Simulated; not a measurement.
## Infrared modes and screening in KScO2 (R-3m)

Perturbation theory with PBEsol on the PBEsol cell, ground state and force constants on an 8×8×8 mesh. Spin-unpolarised throughout; all numbers are computed.

Space group R-3m (No. 166), trigonal; conventional cell a = 3.199 Å, c = 18.170 Å, 13.42 Å³ an atom. Around K lie 6 O at 2.68 Å; around Sc lie 6 O at 2.14 Å; around O lie 3 Sc at 2.14 Å and 3 K at 2.68 Å.

```cif
data_structure
_symmetry_space_group_name_H-M 'P 1'
_symmetry_Int_Tables_number 1
_cell_length_a 6.3322
_cell_length_b 6.3322
_cell_length_c 6.3322
_cell_angle_alpha 29.265
_cell_angle_beta 29.265
_cell_angle_gamma 29.265
_cell_volume 53.69
loop_
_atom_site_label
_atom_site_type_symbol
_atom_site_fract_x
_atom_site_fract_y
_atom_site_fract_z
_atom_site_occupancy
K1 K 0.00000 0.00000 0.00000 1
Sc1 Sc 0.50000 0.50000 0.50000 1
O1 O 0.77378 0.77378 0.77378 1
O2 O 0.22622 0.22622 0.22622 1
```

Optical modes without the longitudinal term:
```csv
ω (cm⁻¹),degeneracy,"IR intensity, summed over the level ((D/Å)²/amu)"
126,2,0.03
231,1,5.48
268,2,60.18
369,2,0.00
469,1,9.35
522,1,0.00
```

The zone-centre optical frequencies run from 126 to 522 cm⁻¹, none imaginary (the rest of the zone wasn't tested). With the long-range field the highest mode reaches 599 cm⁻¹. Of the real levels 4 are infrared active, the strongest at 268 cm⁻¹.

The electronic dielectric tensor ε∞ is 4.16 along x and y, 3.44 along z. With the ions relaxed, ε⁰ is 20.9 along x and y, 9.2 along z. Born charges, averaged over directions: K +1.26, Sc +3.55, O -2.41 e.

For comparison, on the r2SCAN cell the mean ε∞ is 3.60 with r2SCAN (ground state on 8×8×8; least gap 4.18 eV), 3.87 with PBE (ground state on 8×8×8; least gap 3.68 eV).

Cost: 8 timed runs behind this took 5.9 s to 4.8 min of wall time each (median 19 s), on 2 threads of Arm Neoverse V1. Of these: PBE band structure (4 atoms), 5.9 s; r2SCAN single point (4 atoms), 12 s; PBE relaxation (4 atoms), 14 s; PBEsol relaxation (4 atoms), 15 s; r2SCAN relaxation (4 atoms), 23 s; PBEsol phonon run, 3.3 min. This isn't a like-for-like benchmark. The hosts were shared with other jobs. The program was a development build.
